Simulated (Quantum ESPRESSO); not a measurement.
A run of Quantum ESPRESSO 7.5:

Contents of pw.in:

```
&CONTROL
  calculation = 'scf'
  prefix = 'pwscf'
  outdir = './tmp'
  pseudo_dir = './pseudo'
  tprnfor = .true.
  tstress = .true.
  disk_io = 'low'
/
&SYSTEM
  ibrav = 0
  nat = 12
  ntyp = 3
  ecutwfc = 84
  nbnd = 26
  occupations = 'smearing'
  smearing = 'fd'
  degauss = 0.00367493
/
&ELECTRONS
  conv_thr = 2.4d-09
  electron_maxstep = 120
  mixing_beta = 0.5
/
ATOMIC_SPECIES
N     14.0070 N.upf
Li     6.9400 Li.upf
H      1.0080 H.upf
CELL_PARAMETERS angstrom
  -2.4382500000    2.4382500000    4.9384500000
   2.4382500000   -2.4382500000    4.9384500000
   2.4382500000    2.4382500000   -4.9384500000
ATOMIC_POSITIONS crystal
N      0.0000000000    0.0000000000    0.0000000000
N      0.7500000000    0.2500000000    0.5000000000
Li     0.7871000000    0.2987000000    0.8996000000
Li     0.6375000000    0.0371000000    0.9884000000
Li     0.3991000000    0.8875000000    0.1004000000
Li     0.0487000000    0.6491000000    0.0116000000
Li     0.9629000000    0.9513000000    0.6004000000
Li     0.1125000000    0.2129000000    0.5116000000
Li     0.3509000000    0.3625000000    0.3996000000
Li     0.7013000000    0.6009000000    0.4884000000
H      0.5000000000    0.5000000000    0.0000000000
H      0.2500000000    0.7500000000    0.5000000000
K_POINTS automatic
5 5 5 0 0 0
```

nscf.in

```
&CONTROL
  calculation = 'nscf'
  prefix = 'pwscf'
  outdir = './tmp'
  pseudo_dir = './pseudo'
  disk_io = 'low'
/
&SYSTEM
  ibrav = 0
  nat = 12
  ntyp = 3
  ecutwfc = 84
  nbnd = 37
  occupations = 'smearing'
  smearing = 'fd'
  degauss = 0.00367493
  nosym = .true.
  noinv = .true.
/
&ELECTRONS
  conv_thr = 1d-09
  electron_maxstep = 120
  mixing_beta = 0.5
  diago_full_acc = .true.
/
ATOMIC_SPECIES
N     14.0070 N.upf
Li     6.9400 Li.upf
H      1.0080 H.upf
CELL_PARAMETERS angstrom
  -2.4382500000    2.4382500000    4.9384500000
   2.4382500000   -2.4382500000    4.9384500000
   2.4382500000    2.4382500000   -4.9384500000
ATOMIC_POSITIONS crystal
N      0.0000000000    0.0000000000    0.0000000000
N      0.7500000000    0.2500000000    0.5000000000
Li     0.7871000000    0.2987000000    0.8996000000
Li     0.6375000000    0.0371000000    0.9884000000
Li     0.3991000000    0.8875000000    0.1004000000
Li     0.0487000000    0.6491000000    0.0116000000
Li     0.9629000000    0.9513000000    0.6004000000
Li     0.1125000000    0.2129000000    0.5116000000
Li     0.3509000000    0.3625000000    0.3996000000
Li     0.7013000000    0.6009000000    0.4884000000
H      0.5000000000    0.5000000000    0.0000000000
H      0.2500000000    0.7500000000    0.5000000000
K_POINTS crystal
125
  0.00000000   0.00000000   0.00000000 8.00000000e-03
  0.00000000   0.00000000   0.20000000 8.00000000e-03
  0.00000000   0.00000000   0.40000000 8.00000000e-03
  0.00000000   0.00000000   0.60000000 8.00000000e-03
  0.00000000   0.00000000   0.80000000 8.00000000e-03
  0.00000000   0.20000000   0.00000000 8.00000000e-03
[... 117 lines left out ...]
  0.80000000   0.80000000   0.60000000 8.00000000e-03
  0.80000000   0.80000000   0.80000000 8.00000000e-03
```

pw2wan.in

```
&INPUTPP
  prefix = 'pwscf'
  outdir = './tmp'
  seedname = 'w'
  write_mmn = .true.
  write_amn = .true.
/
```

The input bands.in:

```
&CONTROL
  calculation = 'bands'
  prefix = 'pwscf'
  outdir = './tmp'
  pseudo_dir = './pseudo'
  disk_io = 'low'
/
&SYSTEM
  ibrav = 0
  nat = 12
  ntyp = 3
  ecutwfc = 84
  nbnd = 37
  occupations = 'smearing'
  smearing = 'fd'
  degauss = 0.00367493
/
&ELECTRONS
  conv_thr = 1d-08
  electron_maxstep = 120
  mixing_beta = 0.5
  diago_full_acc = .true.
/
ATOMIC_SPECIES
N     14.0070 N.upf
Li     6.9400 Li.upf
H      1.0080 H.upf
CELL_PARAMETERS angstrom
  -2.4382500000    2.4382500000    4.9384500000
   2.4382500000   -2.4382500000    4.9384500000
   2.4382500000    2.4382500000   -4.9384500000
ATOMIC_POSITIONS crystal
N      0.0000000000    0.0000000000    0.0000000000
N      0.7500000000    0.2500000000    0.5000000000
Li     0.7871000000    0.2987000000    0.8996000000
Li     0.6375000000    0.0371000000    0.9884000000
Li     0.3991000000    0.8875000000    0.1004000000
Li     0.0487000000    0.6491000000    0.0116000000
Li     0.9629000000    0.9513000000    0.6004000000
Li     0.1125000000    0.2129000000    0.5116000000
Li     0.3509000000    0.3625000000    0.3996000000
Li     0.7013000000    0.6009000000    0.4884000000
H      0.5000000000    0.5000000000    0.0000000000
H      0.2500000000    0.7500000000    0.5000000000
K_POINTS crystal
79
  0.00000000   0.00000000   0.00000000 1
  0.00000000   0.00000000   0.04166700 1
  0.00000000   0.00000000   0.08333300 1
  0.00000000   0.00000000   0.12500000 1
  0.00000000   0.00000000   0.16666700 1
  0.00000000   0.00000000   0.20833300 1
  0.00000000   0.00000000   0.25000000 1
  0.00000000   0.00000000   0.29166700 1
  0.00000000   0.00000000   0.33333300 1
  0.00000000   0.00000000   0.37500000 1
  0.00000000   0.00000000   0.41666700 1
  0.00000000   0.00000000   0.45833300 1
  0.00000000   0.00000000   0.50000000 1
 -0.04062800   0.04062800   0.50000000 1
 -0.08125600   0.08125600   0.50000000 1
 -0.12188400   0.12188400   0.50000000 1
 -0.15339300   0.15339300   0.46849000 1
 -0.18490300   0.18490300   0.43698100 1
 -0.21641300   0.21641300   0.40547100 1
 -0.24792200   0.24792200   0.37396100 1
 -0.27943200   0.27943200   0.34245100 1
 -0.31094200   0.31094200   0.31094200 1
 -0.28267400   0.28267400   0.28267400 1
 -0.25440700   0.25440700   0.25440700 1
 -0.22613900   0.22613900   0.22613900 1
 -0.19787200   0.19787200   0.19787200 1
 -0.16960500   0.16960500   0.16960500 1
 -0.14133700   0.14133700   0.14133700 1
 -0.11307000   0.11307000   0.11307000 1
 -0.08480200   0.08480200   0.08480200 1
 -0.05653500   0.05653500   0.05653500 1
 -0.02826700   0.02826700   0.02826700 1
  0.00000000   0.00000000   0.00000000 1
  0.06250000   0.06250000  -0.06250000 1
  0.12500000   0.12500000  -0.12500000 1
  0.18750000   0.18750000  -0.18750000 1
  0.25000000   0.25000000  -0.25000000 1
  0.31250000   0.31250000  -0.31250000 1
  0.37500000   0.37500000  -0.37500000 1
  0.43750000   0.43750000  -0.43750000 1
  0.50000000   0.50000000  -0.50000000 1
  0.46849000   0.53151000  -0.46849000 1
  0.43698100   0.56301900  -0.43698100 1
  0.40547100   0.59452900  -0.40547100 1
  0.37396100   0.62603900  -0.37396100 1
  0.34245100   0.65754900  -0.34245100 1
  0.31094200   0.68905800  -0.31094200 1
  0.24875300   0.65124700  -0.24875300 1
  0.18656500   0.61343500  -0.18656500 1
  0.12437700   0.57562300  -0.12437700 1
  0.06218800   0.53781200  -0.06218800 1
  0.00000000   0.50000000   0.00000000 1
  0.03125000   0.46875000   0.03125000 1
  0.06250000   0.43750000   0.06250000 1
  0.09375000   0.40625000   0.09375000 1
  0.12500000   0.37500000   0.12500000 1
  0.15625000   0.34375000   0.15625000 1
  0.18750000   0.31250000   0.18750000 1
  0.21875000   0.28125000   0.21875000 1
  0.25000000   0.25000000   0.25000000 1
  0.30000000   0.30000000   0.17562300 1
  0.35000000   0.35000000   0.10124700 1
  0.40000000   0.40000000   0.02687000 1
  0.45000000   0.45000000  -0.04750700 1
  0.50000000   0.50000000  -0.12188400 1
  0.50000000   0.50000000  -0.16389700 1
  0.50000000   0.50000000  -0.20590900 1
  0.50000000   0.50000000  -0.24792200 1
  0.50000000   0.50000000  -0.28993500 1
  0.50000000   0.50000000  -0.33194800 1
  0.50000000   0.50000000  -0.37396100 1
  0.50000000   0.50000000  -0.41597400 1
  0.50000000   0.50000000  -0.45798700 1
  0.50000000   0.50000000  -0.50000000 1
  0.00000000   0.00000000   0.50000000 1
  0.06250000   0.06250000   0.43750000 1
  0.12500000   0.12500000   0.37500000 1
  0.18750000   0.18750000   0.31250000 1
  0.25000000   0.25000000   0.25000000 1
```

w.win

```
num_wann = 18
num_bands = 29
guiding_centres = true
dis_froz_max = 6.19
dis_num_iter = 600
dis_mix_ratio = 0.5
dis_conv_tol = 1.0d-9
num_iter = 400
conv_tol = 1.0d-9
conv_window = 4
num_print_cycles = 40
fermi_energy = 3.1527
bands_plot = true
write_hr = true
mp_grid = 5 5 5
exclude_bands = 1-8
begin projections
N: s;p
Li: s
H: s
end projections
begin unit_cell_cart
ang
 -2.4382500000   2.4382500000   4.9384500000
  2.4382500000  -2.4382500000   4.9384500000
  2.4382500000   2.4382500000  -4.9384500000
end unit_cell_cart
begin atoms_frac
N    0.0000000000   0.0000000000   0.0000000000
N    0.7500000000   0.2500000000   0.5000000000
Li   0.7871000000   0.2987000000   0.8996000000
Li   0.6375000000   0.0371000000   0.9884000000
Li   0.3991000000   0.8875000000   0.1004000000
Li   0.0487000000   0.6491000000   0.0116000000
Li   0.9629000000   0.9513000000   0.6004000000
Li   0.1125000000   0.2129000000   0.5116000000
Li   0.3509000000   0.3625000000   0.3996000000
Li   0.7013000000   0.6009000000   0.4884000000
H    0.5000000000   0.5000000000   0.0000000000
H    0.2500000000   0.7500000000   0.5000000000
end atoms_frac
begin kpoint_path
G   0.0000000000   0.0000000000   0.0000000000  X   0.0000000000   0.0000000000   0.5000000000
X   0.0000000000   0.0000000000   0.5000000000  Y  -0.1218835649   0.1218835649   0.5000000000
Y  -0.1218835649   0.1218835649   0.5000000000  S  -0.3109417824   0.3109417824   0.3109417824
S  -0.3109417824   0.3109417824   0.3109417824  G   0.0000000000   0.0000000000   0.0000000000
G   0.0000000000   0.0000000000   0.0000000000  Z   0.5000000000   0.5000000000  -0.5000000000
Z   0.5000000000   0.5000000000  -0.5000000000  S1   0.3109417824   0.6890582176  -0.3109417824
S1   0.3109417824   0.6890582176  -0.3109417824  N   0.0000000000   0.5000000000   0.0000000000
N   0.0000000000   0.5000000000   0.0000000000  P   0.2500000000   0.2500000000   0.2500000000
P   0.2500000000   0.2500000000   0.2500000000  Y1   0.5000000000   0.5000000000  -0.1218835649
Y1   0.5000000000   0.5000000000  -0.1218835649  Z   0.5000000000   0.5000000000  -0.5000000000
X   0.0000000000   0.0000000000   0.5000000000  P   0.2500000000   0.2500000000   0.2500000000
end kpoint_path
bands_num_points = 12
begin kpoints
  0.00000000   0.00000000   0.00000000
  0.00000000   0.00000000   0.20000000
  0.00000000   0.00000000   0.40000000
  0.00000000   0.00000000   0.60000000
  0.00000000   0.00000000   0.80000000
  0.00000000   0.20000000   0.00000000
[... 117 lines left out ...]
  0.80000000   0.80000000   0.60000000
  0.80000000   0.80000000   0.80000000
end kpoints
```

Potentials or basis: PseudoDojo 0.4.1 SR PBE standard.

Command:

```bash
$ OMP_NUM_THREADS=1 pw.x -in pw.in > pw.out
$ OMP_NUM_THREADS=1 pw.x -in nscf.in > nscf.out
$ wannier90.x -pp w
$ OMP_NUM_THREADS=1 pw2wannier90.x -in pw2wan.in > pw2wan.out
$ wannier90.x w
$ OMP_NUM_THREADS=1 pw.x -in bands.in > bands.out
```

Hardware: 1 thread of Arm Neoverse V2, on a shared host.

**Question.** Estimate the wall time of this run.

**Answer.** It took 29 min on 1 thread of Arm Neoverse V2, with other jobs on the host, peak memory 0.81 GiB. Counts: scf iterations 12, k pools 1, bands 26, k points 21, g dense 82399.
